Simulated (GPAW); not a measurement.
# Al (P6_3/mmc) in GPAW: settings compared

One crystal, Al, is run at these levels: PBEsol, PBEsol+D3, PBEsol+D3(BJ); tasks: relaxation of cell and atoms.

Program: GPAW 26.7.0. These are calculated values, not measurements. Logs are shortened: lines on timing, memory, paths and dates and some standing lists are left out, and cuts for length are marked. The log counts tension as positive stress, the text compression.

## 1. The crystal as given

The structure is hexagonal, space group P6_3/mmc (No. 194). Conventional cell: a = 2.812 Å, b = 2.812 Å, c = 4.867 Å, α = 90.00°, β = 90.00°, γ = 120.00°. Al (site symmetry -6m2) is surrounded by 12 Al at 2.81 to 2.93 Å.

This isn't the form of Al at room conditions, which is fcc.

## 2. Relaxation of cell and atoms, PBEsol

File run.py:

```python
from ase import Atoms
from ase.filters import FrechetCellFilter
from ase.io import write
from ase.optimize import BFGS
from gpaw import GPAW, PW, setup_paths

setup_paths.insert(0, '.')

atoms = Atoms(['Al', 'Al'],
              cell=[[2.8124553515, 0.0, 0.0],
                    [-1.4062276757, 2.4356577814, 0.0],
                    [0.0, 0.0, 4.86685]],
              scaled_positions=[[0.3333333333, 0.6666666667, 0.25],
                                [0.6666666667, 0.3333333333, 0.75]],
              pbc=True)

calc = GPAW(mode=PW(600),
            xc='PBEsol',
            kpts={'size': (11, 11, 6), 'gamma': True},
            occupations={'name': 'fermi-dirac', 'width': 0.05},
            nbands=10,
            convergence={'density': 1e-05, 'forces': 0.0001},
            maxiter=150,
            txt='gpaw.txt')
atoms.calc = calc
opt = BFGS(FrechetCellFilter(atoms), trajectory='relax.traj', logfile='-')
done = opt.run(fmax=0.02, steps=60)
calc.write('gs.gpw')
write('result.traj', atoms)
print('Converged:', done)
print('Cell:', atoms.cell.cellpar().round(4))
print('Volume:', round(atoms.get_volume(), 4))
print(atoms.get_scaled_positions().round(5))
```

Potentials or basis: PAW data sets generated in the run's folder for this functional, pw.

On the command line:

```bash
> gpaw-setup -f PBEsol Al
> OMP_NUM_THREADS=1 python run.py
```

gpaw.txt:

```text
__  _  _
 | _ |_)|_||  |
 |__||  | ||/\| - 26.7.0

Input parameters:
  mode=PW(ecut=600.0),
  convergence={'density': 1e-05, 'forces': 0.0001},
  kpts=MonkhorstPack(size=(11, 11, 6), gamma=True),
  maxiter=150,
  nbands=10,
  occupations=Occupations(name='fermi-dirac', width=0.05),
  xc=XC(name='PBEsol')

Diagonalizing LCAO Hamiltonian
Converting LCAO to pw mode

          Al

        Al

Atoms  # Å, Bohr magnetons
|   | symbol |         x |        y |        z |    initial magnetic moments |
|---|--------|-----------|----------|----------|-----------------------------|
| 0 |     Al | -0.000000 | 1.623772 | 1.216713 | ( 0.0000,  0.0000,  0.0000) |
| 1 |     Al |  1.406228 | 0.811886 | 3.650138 | ( 0.0000,  0.0000,  0.0000) |

Unit cell  # Å
| periodic |         x |        y |        z |  lengths |     angles |
|----------|-----------|----------|----------|----------|------------|
|      yes |  2.812455 | 0.000000 | 0.000000 | 2.812455 |  90.000000 |
|      yes | -1.406228 | 2.435658 | 0.000000 | 2.812455 |  90.000000 |
|      yes |  0.000000 | 0.000000 | 4.866850 | 4.866850 | 120.000000 |

Number of symmetries: 12
Symmetry operations  # r_c * U_cc + t_c -> r_c
|    | kind |            matrix            |
|----|------|------------------------------|
|  0 |  σ   |  1, 1, 0,  0,-1, 0,  0, 0, 1 |
|  1 |  S6  |  1, 1, 0, -1, 0, 0,  0, 0,-1 |
|  2 |  E   |  1, 0, 0,  0, 1, 0,  0, 0, 1 |
|  3 |  C2  |  1, 0, 0, -1,-1, 0,  0, 0,-1 |
|  4 |  C2  |  0, 1, 0,  1, 0, 0,  0, 0,-1 |
|  5 |  C3  |  0, 1, 0, -1,-1, 0,  0, 0, 1 |
|  6 |  S6  |  0,-1, 0,  1, 1, 0,  0, 0,-1 |
|  7 |  σ   |  0,-1, 0, -1, 0, 0,  0, 0, 1 |
|  8 |  σ   | -1, 0, 0,  1, 1, 0,  0, 0, 1 |
[... 112 lines left out ...]
SCF iterations
|iter     | |      energy | eigst |  dens |force |
|---------|-|-------------|-------|-------|------|
|iter:   1| |   -8.120967 | -0.24 |       |      |
|iter:   2| |   -8.120224 | -3.32 | -0.99 |      |
|iter:   3| |   -8.109321 | -3.24 | -1.01 |      |
|iter:   4| |   -8.109096 | -3.94 | -1.58 |      |
|iter:   5| |   -8.109112c| -5.89 | -2.95 |      |
|iter:   6| |   -8.109115c| -6.50 | -3.35 |      |
|iter:   7| |   -8.109115c| -8.00c| -4.35 |      |
|iter:   8| |   -8.109115c| -8.84c| -4.85 |      |
|iter:   9| |   -8.109115c|-10.18c| -5.81c|      |
|iter:  10| |   -8.109115c|-11.14c| -6.25c|-5.58c|

Converged in 10 steps
Energy contributions relative to reference atoms: (reference = -13180.255454)

Energy contributions:
  Kinetic:           7.994602
  Coulomb:          -4.213408
  Zero:             -0.013866
  External:          0.000000
  Xc:              -11.874179
  Entropy:          -0.004527
  Spinorbit:         0.000000
  ----------------------------
  Free energy:      -8.111379
  Extrapolated:     -8.109115
[... 21 lines left out ...]
Stress tensor  # eV/Ang^3
|         x |         y |         z |
|-----------|-----------|-----------|
| -0.002215 |  0.000000 |  0.000000 |
|  0.000000 | -0.002215 | -0.000000 |
|  0.000000 | -0.000000 |  0.026602 |

Forces  # eV/Ang
|        x |       y |        z |
|----------|---------|----------|
|  0.00000 | 0.00000 |  0.00000 |  # Al   0
| -0.00000 | 0.00000 | -0.00000 |  # Al   1

Interpolating wave functions to new cell

          Al
[... 141 lines left out ...]
SCF iterations
|iter     | |      energy | eigst |  dens |force |
|---------|-|-------------|-------|-------|------|
|iter:   1| |   -8.111886 | -3.49 |       |      |
|iter:   2| |   -8.111875 | -7.46c| -2.46 |      |
|iter:   3| |   -8.111800c| -6.14 | -2.48 |      |
|iter:   4| |   -8.111796c| -7.00 | -3.17 |      |
|iter:   5| |   -8.111796c| -7.60c| -4.27 |      |
|iter:   6| |   -8.111796c| -8.23c| -4.94 |      |
|iter:   7| |   -8.111796c| -9.04c| -5.68c|      |
|iter:   8| |   -8.111796c| -9.91c| -6.24c|-5.55c|
[... 33 lines left out ...]
No gap
No difference between direct/indirect transitions

Stress tensor  # eV/Ang^3
|         x |         y |        z |
|-----------|-----------|----------|
| -0.002318 |  0.000000 | 0.000000 |
|  0.000000 | -0.002318 | 0.000000 |
|  0.000000 |  0.000000 | 0.024024 |

Forces  # eV/Ang
|        x |        y |        z |
|----------|----------|----------|
| -0.00000 |  0.00000 | -0.00000 |  # Al   0
|  0.00000 | -0.00000 |  0.00000 |  # Al   1
[... 190 lines left out ...]
No gap
No difference between direct/indirect transitions

Stress tensor  # eV/Ang^3
|         x |         y |        z |
|-----------|-----------|----------|
| -0.008097 |  0.000000 | 0.000000 |
|  0.000000 | -0.008097 | 0.000000 |
|  0.000000 |  0.000000 | 0.005318 |

Forces  # eV/Ang
|        x |        y |        z |
|----------|----------|----------|
|  0.00000 |  0.00000 | -0.00000 |  # Al   0
| -0.00000 | -0.00000 |  0.00000 |  # Al   1
[... 553 lines left out ...]
SCF iterations
|iter     | |      energy | eigst |  dens |force |
|---------|-|-------------|-------|-------|------|
|iter:   1| |   -8.130614 | -4.33 |       |      |
|iter:   2| |   -8.130613 | -7.65c| -2.93 |      |
|iter:   3| |   -8.130604c| -6.60 | -2.96 |      |
|iter:   4| |   -8.130604c| -7.35 | -3.53 |      |
|iter:   5| |   -8.130604c| -8.11c| -4.48 |      |
|iter:   6| |   -8.130604c| -8.82c| -5.08c|      |
|iter:   7| |   -8.130604c| -9.59c| -5.80c|-5.61c|
[... 247 lines left out ...]
Forces  # eV/Ang
|        x |        y |        z |
|----------|----------|----------|
|  0.00000 | -0.00000 | -0.00000 |  # Al   0
| -0.00000 |  0.00000 |  0.00000 |  # Al   1

# Writing to gs.gpw (mode='')
```

It took 47 s on 1 thread of Intel Xeon 6975P-C (Granite Rapids), shared host; peak memory 0.25 GiB.

What came out:

```
Free energy                            : -8.1334 eV
Relaxed volume                         : 16.34 Å³/atom
Relaxed cell                           : a = 2.835 Å, b = 2.835 Å, c = 4.694 Å, α = 90.00°, β = 90.00°, γ = 120.00°
Space group after relaxing (to 0.05 Å) : P6_3/mmc (No. 194)
Energy gained by relaxing              : 10.9 meV/atom
Ionic steps                            : 7
Pressure after relaxing                : 0.0 GPa
Band gap on the k mesh                 : none (metal or under the smearing width)
```

The path:
```csv
step,energy change (eV),largest force (eV/Å),pressure (GPa),volume (Å³)
1,0.0000,0.0000,-1.18,33.34
2,-0.0027,0.0000,-1.04,33.25
3,-0.0200,0.0000,0.58,32.47
4,-0.0198,0.0000,1.18,32.24
5,-0.0212,0.0000,0.70,32.42
6,-0.0215,0.0000,0.46,32.51
7,-0.0218,0.0000,0.04,32.68
```

Final structure:
```cif
data_structure
_symmetry_space_group_name_H-M 'P 1'
_symmetry_Int_Tables_number 1
_cell_length_a 2.8354
_cell_length_b 2.8354
_cell_length_c 4.6939
_cell_angle_alpha 90.000
_cell_angle_beta 90.000
_cell_angle_gamma 120.000
_cell_volume 32.68
loop_
_atom_site_label
_atom_site_type_symbol
_atom_site_fract_x
_atom_site_fract_y
_atom_site_fract_z
_atom_site_occupancy
Al1 Al 0.33333 0.66667 0.25000 1
Al2 Al 0.66667 0.33333 0.75000 1
```

Caveat: the real-space grid changes only in steps as the cell moves.

## 3. Relaxation of cell and atoms, PBEsol+D3

run.py: that of step 2 with these lines changed.

```diff
@@ -1,2 +1,3 @@
 from ase import Atoms
+from ase.calculators.mixing import SumCalculator
 from ase.filters import FrechetCellFilter
@@ -4,2 +5,3 @@
 from ase.optimize import BFGS
+from dftd3.ase import DFTD3
 from gpaw import GPAW, PW, setup_paths
@@ -24,3 +26,3 @@
             txt='gpaw.txt')
-atoms.calc = calc
+atoms.calc = SumCalculator([calc, DFTD3(method='pbesol', damping='d3zero')])
 opt = BFGS(FrechetCellFilter(atoms), trajectory='relax.traj', logfile='-')
```

Potentials or basis: PAW data sets generated in the run's folder for this functional, pw.

On the command line:

```bash
> gpaw-setup -f PBEsol Al
> OMP_NUM_THREADS=1 python run.py
```

Run time: 37 s. Hardware: 1 thread of Intel Xeon 6975P-C (Granite Rapids), shared host; peak memory 0.23 GiB.

It converged, with:

- Free energy: -8.3961 eV
- Relaxed volume: 16.01 Å³/atom
- Relaxed cell: a = 2.817 Å, b = 2.817 Å, c = 4.658 Å, α = 90.00°, β = 90.00°, γ = 120.00°
- Space group after relaxing (to 0.05 Å): P6_3/mmc (No. 194)
- Energy gained by relaxing: 15.4 meV/atom
- Ionic steps: 6
- Pressure after relaxing: 0.1 GPa
- Band gap on the k mesh: none (metal or under the smearing width)
- Dispersion energy per atom: -0.133 eV

Step by step:
```tsv
step	energy change (eV)	largest force (eV/Å)	pressure (GPa)	volume (Å³)
1	0.0000	0.0000	-2.70	33.34
2	-0.0051	0.0000	-2.31	33.14
3	-0.0261	0.0000	0.99	31.71
4	-0.0277	0.0000	1.30	31.59
5	-0.0298	0.0000	0.89	31.73
6	-0.0307	0.0000	0.11	32.01
```

Final structure:
```cif
data_structure
_symmetry_space_group_name_H-M 'P 1'
_symmetry_Int_Tables_number 1
_cell_length_a 2.8171
_cell_length_b 2.8171
_cell_length_c 4.6578
_cell_angle_alpha 90.000
_cell_angle_beta 90.000
_cell_angle_gamma 120.000
_cell_volume 32.01
loop_
_atom_site_label
_atom_site_type_symbol
_atom_site_fract_x
_atom_site_fract_y
_atom_site_fract_z
_atom_site_occupancy
Al1 Al 0.33333 0.66667 0.25000 1
Al2 Al 0.66667 0.33333 0.75000 1
```

Levels at points of the mesh, in eV from the Fermi level:
```tsv
k point	band 1	band 2	band 3	band 4	band 5	band 6
(0.00, 0.00, 0.00)	-11.36	-4.80	-4.59	11.01	11.01	11.29
(0.00, 0.00, 0.50)	-9.67	-9.67	3.26	3.26	12.15	12.15
```

Caveat: the real-space grid changes only in steps as the cell moves; pairwise dispersion overbinds metals, which lowers pressure and volume.

## 4. Relaxation of cell and atoms, PBEsol+D3(BJ)

run.py: that of step 3 with these lines changed.

```diff
@@ -26,3 +26,3 @@
             txt='gpaw.txt')
-atoms.calc = SumCalculator([calc, DFTD3(method='pbesol', damping='d3zero')])
+atoms.calc = SumCalculator([calc, DFTD3(method='pbesol', damping='d3bj')])
 opt = BFGS(FrechetCellFilter(atoms), trajectory='relax.traj', logfile='-')
```

Potentials or basis: PAW data sets generated in the run's folder for this functional, pw.

On the command line:

```bash
> gpaw-setup -f PBEsol Al
> OMP_NUM_THREADS=1 python run.py
```

gpaw.txt:

```text
__  _  _
 | _ |_)|_||  |
 |__||  | ||/\| - 26.7.0

Input parameters:
  mode=PW(ecut=600.0),
  convergence={'density': 1e-05, 'forces': 0.0001},
  kpts=MonkhorstPack(size=(11, 11, 6), gamma=True),
  maxiter=150,
  nbands=10,
  occupations=Occupations(name='fermi-dirac', width=0.05),
  xc=XC(name='PBEsol')

Diagonalizing LCAO Hamiltonian
Converting LCAO to pw mode

          Al

        Al

Atoms  # Å, Bohr magnetons
|   | symbol |         x |        y |        z |    initial magnetic moments |
|---|--------|-----------|----------|----------|-----------------------------|
| 0 |     Al | -0.000000 | 1.623772 | 1.216713 | ( 0.0000,  0.0000,  0.0000) |
| 1 |     Al |  1.406228 | 0.811886 | 3.650138 | ( 0.0000,  0.0000,  0.0000) |

Unit cell  # Å
| periodic |         x |        y |        z |  lengths |     angles |
|----------|-----------|----------|----------|----------|------------|
|      yes |  2.812455 | 0.000000 | 0.000000 | 2.812455 |  90.000000 |
|      yes | -1.406228 | 2.435658 | 0.000000 | 2.812455 |  90.000000 |
|      yes |  0.000000 | 0.000000 | 4.866850 | 4.866850 | 120.000000 |

Number of symmetries: 12
Symmetry operations  # r_c * U_cc + t_c -> r_c
|    | kind |            matrix            |
|----|------|------------------------------|
|  0 |  σ   |  1, 1, 0,  0,-1, 0,  0, 0, 1 |
|  1 |  S6  |  1, 1, 0, -1, 0, 0,  0, 0,-1 |
|  2 |  E   |  1, 0, 0,  0, 1, 0,  0, 0, 1 |
|  3 |  C2  |  1, 0, 0, -1,-1, 0,  0, 0,-1 |
|  4 |  C2  |  0, 1, 0,  1, 0, 0,  0, 0,-1 |
|  5 |  C3  |  0, 1, 0, -1,-1, 0,  0, 0, 1 |
|  6 |  S6  |  0,-1, 0,  1, 1, 0,  0, 0,-1 |
|  7 |  σ   |  0,-1, 0, -1, 0, 0,  0, 0, 1 |
|  8 |  σ   | -1, 0, 0,  1, 1, 0,  0, 0, 1 |
[... 112 lines left out ...]
SCF iterations
|iter     | |      energy | eigst |  dens |force |
|---------|-|-------------|-------|-------|------|
|iter:   1| |   -8.120967 | -0.24 |       |      |
|iter:   2| |   -8.120224 | -3.32 | -0.99 |      |
|iter:   3| |   -8.109321 | -3.24 | -1.01 |      |
|iter:   4| |   -8.109096 | -3.94 | -1.58 |      |
|iter:   5| |   -8.109112c| -5.89 | -2.95 |      |
|iter:   6| |   -8.109115c| -6.50 | -3.35 |      |
|iter:   7| |   -8.109115c| -8.00c| -4.35 |      |
|iter:   8| |   -8.109115c| -8.84c| -4.85 |      |
|iter:   9| |   -8.109115c|-10.18c| -5.81c|      |
|iter:  10| |   -8.109115c|-11.14c| -6.25c|-5.58c|

Converged in 10 steps
Energy contributions relative to reference atoms: (reference = -13180.255454)

Energy contributions:
  Kinetic:           7.994602
  Coulomb:          -4.213408
  Zero:             -0.013866
  External:          0.000000
  Xc:              -11.874179
  Entropy:          -0.004527
  Spinorbit:         0.000000
  ----------------------------
  Free energy:      -8.111379
  Extrapolated:     -8.109115
[... 21 lines left out ...]
Stress tensor  # eV/Ang^3
|         x |         y |         z |
|-----------|-----------|-----------|
| -0.002215 |  0.000000 |  0.000000 |
|  0.000000 | -0.002215 | -0.000000 |
|  0.000000 | -0.000000 |  0.026602 |

Forces  # eV/Ang
|        x |       y |        z |
|----------|---------|----------|
|  0.00000 | 0.00000 |  0.00000 |  # Al   0
| -0.00000 | 0.00000 | -0.00000 |  # Al   1

Interpolating wave functions to new cell

          Al

        Al

Atoms  # Å, Bohr magnetons
|   | symbol |         x |        y |        z |    initial magnetic moments |
|---|--------|-----------|----------|----------|-----------------------------|
| 0 |     Al | -0.000000 | 1.620504 | 1.210080 | ( 0.0000,  0.0000,  0.0000) |
| 1 |     Al |  1.403397 | 0.810252 | 3.630239 | ( 0.0000,  0.0000,  0.0000) |

Unit cell  # Å
| periodic |         x |        y |         z |  lengths |     angles |
|----------|-----------|----------|-----------|----------|------------|
|      yes |  2.806794 | 0.000000 | -0.000000 | 2.806794 |  90.000000 |
|      yes | -1.403397 | 2.430755 |  0.000000 | 2.806794 |  90.000000 |
|      yes | -0.000000 | 0.000000 |  4.840319 | 4.840319 | 120.000000 |

Number of symmetries: 12
Symmetry operations  # r_c * U_cc + t_c -> r_c
|    | kind |            matrix            |
|----|------|------------------------------|
|  0 |  σ   |  1, 1, 0,  0,-1, 0,  0, 0, 1 |
|  1 |  S6  |  1, 1, 0, -1, 0, 0,  0, 0,-1 |
|  2 |  E   |  1, 0, 0,  0, 1, 0,  0, 0, 1 |
|  3 |  C2  |  1, 0, 0, -1,-1, 0,  0, 0,-1 |
|  4 |  C2  |  0, 1, 0,  1, 0, 0,  0, 0,-1 |
|  5 |  C3  |  0, 1, 0, -1,-1, 0,  0, 0, 1 |
|  6 |  S6  |  0,-1, 0,  1, 1, 0,  0, 0,-1 |
|  7 |  σ   |  0,-1, 0, -1, 0, 0,  0, 0, 1 |
|  8 |  σ   | -1, 0, 0,  1, 1, 0,  0, 0, 1 |
[... 156 lines left out ...]
No gap
No difference between direct/indirect transitions

Stress tensor  # eV/Ang^3
|         x |         y |        z |
|-----------|-----------|----------|
| -0.005971 |  0.000000 | 0.000000 |
|  0.000000 | -0.005971 | 0.000000 |
|  0.000000 |  0.000000 | 0.021496 |

Forces  # eV/Ang
|        x |        y |        z |
|----------|----------|----------|
|  0.00000 | -0.00000 |  0.00000 |  # Al   0
| -0.00000 |  0.00000 | -0.00000 |  # Al   1
[... 193 lines left out ...]
Stress tensor  # eV/Ang^3
|         x |         y |         z |
|-----------|-----------|-----------|
| -0.037904 |  0.000000 | -0.000000 |
|  0.000000 | -0.037904 | -0.000000 |
| -0.000000 |  0.000000 | -0.012779 |

Forces  # eV/Ang
|       x |        y |        z |
|---------|----------|----------|
| 0.00000 | -0.00000 |  0.00001 |  # Al   0
| 0.00000 |  0.00000 | -0.00001 |  # Al   1

Interpolating wave functions to new cell

          Al
[... 141 lines left out ...]
SCF iterations
|iter     | |      energy | eigst |  dens |force |
|---------|-|-------------|-------|-------|------|
|iter:   1| |   -8.106297 | -3.88 |       |      |
|iter:   2| |   -8.106292 | -7.89c| -2.61 |      |
|iter:   3| |   -8.106253c| -6.43 | -2.64 |      |
|iter:   4| |   -8.106250c| -7.30 | -3.31 |      |
|iter:   5| |   -8.106250c| -7.86c| -4.43 |      |
|iter:   6| |   -8.106250c| -8.50c| -5.04c|      |
|iter:   7| |   -8.106250c| -9.34c| -5.96c|-5.25c|
[... 36 lines left out ...]
Stress tensor  # eV/Ang^3
|         x |         y |         z |
|-----------|-----------|-----------|
| -0.035598 |  0.000000 |  0.000000 |
|  0.000000 | -0.035598 |  0.000000 |
| -0.000000 |  0.000000 | -0.014054 |

Forces  # eV/Ang
|       x |        y |        z |
|---------|----------|----------|
| 0.00000 |  0.00000 | -0.00001 |  # Al   0
| 0.00000 | -0.00000 |  0.00001 |  # Al   1

Interpolating wave functions to new cell

          Al
[... 345 lines left out ...]
SCF iterations
|iter     | |      energy | eigst |  dens |force |
|---------|-|-------------|-------|-------|------|
|iter:   1| |   -8.118681 | -3.62 |       |      |
|iter:   2| |   -8.118672 | -7.68c| -2.48 |      |
|iter:   3| |   -8.118617c| -6.28 | -2.51 |      |
|iter:   4| |   -8.118616c| -7.14 | -3.17 |      |
|iter:   5| |   -8.118616c| -7.77c| -4.45 |      |
|iter:   6| |   -8.118616c| -8.27c| -4.98 |      |
|iter:   7| |   -8.118616c| -9.13c| -5.84c|      |
|iter:   8| |   -8.118616c|-10.13c| -6.29c|-4.92c|
[... 43 lines left out ...]
Forces  # eV/Ang
|        x |        y |        z |
|----------|----------|----------|
| -0.00000 |  0.00000 | -0.00001 |  # Al   0
|  0.00000 | -0.00000 |  0.00001 |  # Al   1

# Writing to gs.gpw (mode='')
```

Wall time 34 s (1 thread of Intel Xeon 6975P-C (Granite Rapids), shared host); peak memory 0.23 GiB.

What came out:

| Property | Result |
| --- | --- |
| Free energy | -8.7868 eV |
| Relaxed volume | 15.74 Å³/atom |
| Relaxed cell | a = 2.801 Å, b = 2.801 Å, c = 4.631 Å, α = 90.00°, β = 90.00°, γ = 120.00° |
| Space group after relaxing (to 0.05 Å) | P6_3/mmc (No. 194) |
| Energy gained by relaxing | 23.8 meV/atom |
| Ionic steps | 6 |
| Pressure after relaxing | -0.1 GPa |
| Band gap on the k mesh | none (metal or under the smearing width) |
| Dispersion energy per atom | -0.333 eV |

Step by step:
```
step  energy change (eV)  largest force (eV/Å)  pressure (GPa)  volume (Å³)
   1              0.0000                0.0000           -4.26        33.34
   2             -0.0099                0.0000           -3.64        33.02
   3             -0.0414                0.0000            1.20        31.05
   4             -0.0432                0.0000            1.03        31.10
   5             -0.0472                0.0000            0.07        31.41
   6             -0.0476                0.0000           -0.09        31.47
```

Final structure:
```yaml
crystal:
  lattice:
    - [2.80124, 0.00000, 0.00000]
    - [-1.40062, 2.42595, 0.00000]
    - [0.00000, 0.00000, 4.63108]
  atoms:
    - { symbol: Al, position: [0.33333, 0.66667, 0.25000] }
    - { symbol: Al, position: [0.66667, 0.33333, 0.75000] }
```

Levels at points of the mesh, in eV from the Fermi level:
| k point | band 1 | band 2 | band 3 | band 4 | band 5 | band 6 |
| --- | --- | --- | --- | --- | --- | --- |
| (0.00, 0.00, 0.00) | -11.49 | -4.87 | -4.62 | 11.15 | 11.15 | 11.38 |
| (0.00, 0.00, 0.50) | -9.77 | -9.77 | 3.29 | 3.29 | 12.26 | 12.26 |

Caveat: the real-space grid changes only in steps as the cell moves; pairwise dispersion overbinds metals, which lowers pressure and volume.

## 5. Overview

| level | gap on the mesh (eV) | pressure (GPa) | relaxed volume (Å³/atom) |
| --- | --- | --- | --- |
| PBEsol | none | 0.0 | 16.34 |
| PBEsol+D3 | none | 0.1 | 16.01 |
| PBEsol+D3(BJ) | none | -0.1 | 15.74 |

Alike in all rows: task relaxation of cell and atoms; potentials or basis PAW data sets generated in the run's folder for this functional, pw; no spin polarisation; cell relaxed; k mesh 11 × 11 × 6; cutoff (eV) 600; smearing fermi-dirac 0.05 eV.

Caveats: the real-space grid changes only in steps as the cell moves; pairwise dispersion overbinds metals, which lowers pressure and volume (some runs).

Absolute energies hang on the potentials; compare differences alone.
